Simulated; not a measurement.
Crystal: CuO.

```
Cu O
1.0
     2.34465   -1.71340    0.00000
     2.34465    1.71340    0.00000
    -0.86055    0.00000    5.05944
Cu O
2 2
Direct
  0.00320 0.49680 0.00000
  0.49680 0.00320 0.50000
  0.57140 0.40560 0.25370
  0.40560 0.57140 0.75370
```

Base run:

```yaml
Program: an electronic-structure code
Functional: BLYP
Potentials_or_basis: built-in PAW
Cutoff: "420 eV (not typed: the program's choice for these potentials)"
k_mesh: 10 × 10 × 5
Occupations: fermi-dirac, width 0.05 eV
Spin: no spin polarisation
```

Its results: band gap on the k mesh none (metal or under the smearing width); pressure 12.4 GPa; largest force 0.779 eV/Å.

Problem. After a change of settings the same cell gave: band gap on the k mesh none (metal or under the smearing width); pressure -9.6 GPa; largest force 0.790 eV/Å. Which change was it?
A. functional from BLYP to r2SCAN; cutoff from 420 eV (not typed: the program's choice for these potentials) to 500 eV (not typed: the program's choice for these potentials); hubbard terms from none to Cu d U = 4.5 eV; hubbard projectors from none to ortho-atomic (the default)
B. functional from BLYP to PBEsol; hubbard terms from none to Cu d U = 4.5 eV; hubbard projectors from none to ortho-atomic (the default)
C. functional from BLYP to PBEsol
D. functional from BLYP to LDA

Solution. D.

LDA binds more tightly than BLYP, so the same cell stands under less pressure.

Caveats: the run has no spin polarisation; semilocal functionals often make such compounds metallic where correlation or magnetic order opens a gap, which also shifts bond lengths; the PAW data sets come from PBE, with cores solved anew for the run's functional, which leaves a small shift of forces and pressure.

Runs at the PBE level aren't shown here.

Time and hardware: 6 timed runs behind this (inputs of 4 atoms) took 15 to 40 s of wall time each (median 18 s), on 2 threads of Arm Neoverse V1 or Arm Neoverse V2. Of these: PBEsol+U band structure (2 runs), 15 to 18 s each; LDA band structure, 18 s; BLYP band structure, 19 s; r2SCAN+U band structure, 40 s. Launch command: `dft run input.yaml --threads 2 --pin off --max-ram 5632MiB --backend cpu --events-out ev --progress --plain --runs-dir out`. Each time covers all that its run computed. The hosts were shared, and the program was a development build.
